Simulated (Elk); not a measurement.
## Momentum density of GaAs (F-43m)

```
CELL_PARAMETERS angstrom
0.00000 2.82685 2.82685
2.82685 0.00000 2.82685
2.82685 2.82685 0.00000
ATOMIC_POSITIONS crystal
Ga 0.00000 0.00000 0.00000
As 0.75000 0.75000 0.75000
```

Level of theory, where no other is named: LDA, all-electron APW+lo in Elk 11.2.3 with local patches, scalar-relativistic. k mesh 8×8×8, Fermi-Dirac smearing of 0.027 eV, RKmax 7.5. Cell and positions are as listed in the database, not relaxed.

The momentum density of the 28 electrons in bands (cores left out) is summed up to 8 bohr⁻¹ and integrated over planes: J(p) = ∬ ρ(p) d²p⊥, in electrons a cell per bohr⁻¹, impulse approximation, no correlation correction.

**Question.** What are the directional profiles (Cartesian directions)?

**Answer.** 

```tsv
p (bohr⁻¹)	J[100]	J[110]	J[111]
0.00	8.146	8.120	8.112
0.25	7.894	7.806	7.756
0.50	6.652	6.532	6.737
0.75	4.726	5.084	4.863
1.00	3.305	3.198	3.271
1.25	2.797	2.768	2.758
1.50	2.571	2.577	2.572
1.75	2.389	2.384	2.402
2.00	2.202	2.197	2.207
2.25	2.004	2.009	1.994
2.50	1.805	1.806	1.785
2.75	1.608	1.602	1.600
3.00	1.424	1.424	1.431
3.25	1.250	1.257	1.263
3.50	1.092	1.087	1.098
3.75	0.951	0.949	0.947
4.00	0.824	0.827	0.816
```

**Question.** How many electrons have |p| along the first direction under 4 bohr⁻¹, and how large is the anisotropy?

**Answer.** Twice the area under J[100] is 23.58 (the cutoff trims the planes, and the coarse grid in p adds an error of a per cent or so) of 28; the rest lies at higher momentum, in the tails that orthogonality to the cores and any tightly bound shells give, or beyond the cutoff. Against J[100], the largest difference is J[110] − J[100] near p = 0.75, 0.358, or 4.4 % of J(0).

Known limits: this read-out of Elk was held against a second program or published values on a few crystals only; momentum cutoff trims the tails of tight shells.

The Elk run behind this (2 atoms in its input, one SCF iteration) took 82 s of wall time on one thread of Arm Neoverse V1. The command was `OMP_NUM_THREADS=1 elk`. The host was shared, so the time is rough.
